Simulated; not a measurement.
Crystal: NiI2.

```xyz
3
Lattice="1.9460 1.1235 6.5447 -1.9460 1.1235 6.5447 0.0000 -2.2470 6.5447" Properties=species:S:1:pos:R:3 pbc="T T T"
I     0.0000    0.0000   14.7255
I     0.0000    0.0000    4.9085
Ni    0.0000    0.0000    0.0000
```

Base run:

| Item | Value |
| --- | --- |
| Program | unnamed code |
| Functional | PBEsol |
| Potentials or basis | built-in PAW |
| Cutoff | 420 eV (not typed: the program's choice for these potentials) |
| k mesh | 7 × 7 × 7 |
| Occupations | fermi-dirac, width 0.05 eV |
| Spin | collinear spin, ferromagnetic start |
| Starting moments | [0.0, 0.0, 0.8] μB |
| Fixed moment | 0.8 μB |

Its results: pressure -5.2 GPa; site moments I +0.06; Ni +0.63 μB; largest force 1.032 eV/Å.

The run is repeated on the same cell with these changes: fixed moment from 0.8 μB to 2 μB; moments at the start from [0.0, 0.0, 0.8] to [0.0, 0.0, 2.0]. What comes out?

Pressure -3.3 GPa; site moments I +0.24; Ni +1.27 μB; largest force 1.034 eV/Å.

Caveats: the total moment is fixed, so each spin has its own Fermi level; the PAW data sets come from PBE, with cores solved anew for the run's functional, which leaves a small shift of forces and pressure; forces of over 1 eV/Å show positions far from the minimum, so gaps and moduli don't describe the material at rest; the thresholds are loose for stress.

Timing: of two timed runs behind this (PBEsol single point; inputs of 3 atoms), the shorter took 5 s of wall time and the longer 5.5 s, on 2 threads of Intel Xeon 6975P-C (Granite Rapids). Launch command: `dft run input.yaml --threads 2 --pin off --max-ram 5632MiB --backend cpu --events-out ev --progress --plain --runs-dir out`. The hosts were shared with other jobs. The program was a development build.
